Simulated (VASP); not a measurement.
Crystal: LiTaF6.

```
Ta F Li
1.0
     2.58467    1.49226    4.52600
    -2.58467    1.49226    4.52600
     0.00000   -2.98452    4.52600
Ta F Li
1 6 1
Direct
  0.00000 0.00000 0.00000
  0.13903 0.35033 0.75461
  0.75461 0.13903 0.35033
  0.35033 0.75461 0.13903
  0.86097 0.64967 0.24539
  0.24539 0.86097 0.64967
  0.64967 0.24539 0.86097
  0.50000 0.50000 0.50000
```

The cell comes from a database or a generator and needn't be the stable form of this composition.

| Item | Value |
| --- | --- |
| Program | VASP 6.6.1 |
| Task | single point |
| Functional | PBE |
| Potentials or basis | VASP PAW PBE potentials, release 64 (Ta_pv, F, Li_sv) |
| Cutoff | 520 eV |
| k mesh | 6 × 6 × 6 |
| Occupations | fermi-dirac, width 0.05 eV |
| Spin | no spin polarisation |

On this cell: largest force 0.262 eV/Å; band gap on the k mesh 6.43 eV, indirect (least direct gap 6.49 eV).

The same run follows on a disturbed copy (atoms moved at random, drawn with an rms of 0.05 Å):

```
Ta F Li
1.0
     2.58467    1.49226    4.52600
    -2.58467    1.49226    4.52600
     0.00000   -2.98452    4.52600
Ta F Li
1 6 1
Direct
  0.98539 0.00755 0.99643
  0.14001 0.33992 0.76281
  0.75501 0.14064 0.35039
  0.36019 0.75388 0.13090
  0.85684 0.66079 0.24494
  0.24991 0.86173 0.64542
  0.65575 0.22791 0.87438
  0.50876 0.49526 0.49790
```

What does the disturbed cell give?

The energy moves by +50.6 meV/atom; largest force 5.415 eV/Å; band gap on the k mesh 6.04 eV, indirect (least direct gap 6.13 eV).

Forces on the atoms (eV/Å):
```
Ta   4.240  0.003  3.367
F   -0.454  0.901  0.641
F   -0.077 -0.221  0.221
F   -0.539 -0.092 -0.454
F    0.743 -1.327 -0.869
F   -0.037 -0.055 -0.117
F   -3.582  0.691 -2.550
Li  -0.294  0.100 -0.239
```

Caveats: spin-orbit coupling is left out, which moves the levels of the heavy elements.

A k mesh can miss the band edges.

Run times: of two timed runs behind this (PBE single point; inputs of 8 atoms), the shorter took 1.8 min of wall time and the longer 4.6 min, on one MPI rank of Intel Xeon 6975P-C (Granite Rapids). Launch command: `mpirun -np 1 vasp_std > vasp.out`. The hosts were shared with other jobs, which can slow a run.
